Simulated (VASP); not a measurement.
The system is Sb2Ru.

```xyz
6
Lattice="5.9564 0.0000 0.0000 0.0000 6.6606 0.0000 0.0000 0.0000 3.1761" Properties=species:S:1:pos:R:3 pbc="T T T"
Sb    1.0867    2.3782    0.0000
Sb    4.8698    4.2824    3.1761
Sb    4.0649    0.9521    1.5880
Sb    1.8915    5.7085    1.5880
Ru    0.0000    0.0000    0.0000
Ru    2.9782    3.3303    1.5880
```

Base run:

| Item | Value |
| --- | --- |
| Program | VASP 6.6.1 |
| Functional | r2SCAN |
| Potentials or basis | VASP PAW PBE potentials, release 64 (Sb, Ru_pv) |
| Cutoff | 520 eV |
| k mesh | 6 × 6 × 12 |
| Occupations | methfessel-paxton, width 0.1 eV |
| Spin | no spin polarisation |

Its results: pressure 3.1 GPa.

Q: The run is repeated on the same cell with these changes: functional from r2SCAN to PBEsol. What comes out?

A: Pressure 0.0 GPa.

Caveats: the PAW data sets were made with another functional, which shifts forces and pressure a little.

Wall time of the runs with 6 atoms in the input: PBEsol band structure, 2.4 min; r2SCAN band structure, 6.4 min. They ran on 4 MPI ranks of Intel Xeon 6975P-C (Granite Rapids). This isn't a like-for-like benchmark. The hosts were shared, so the times are rough.
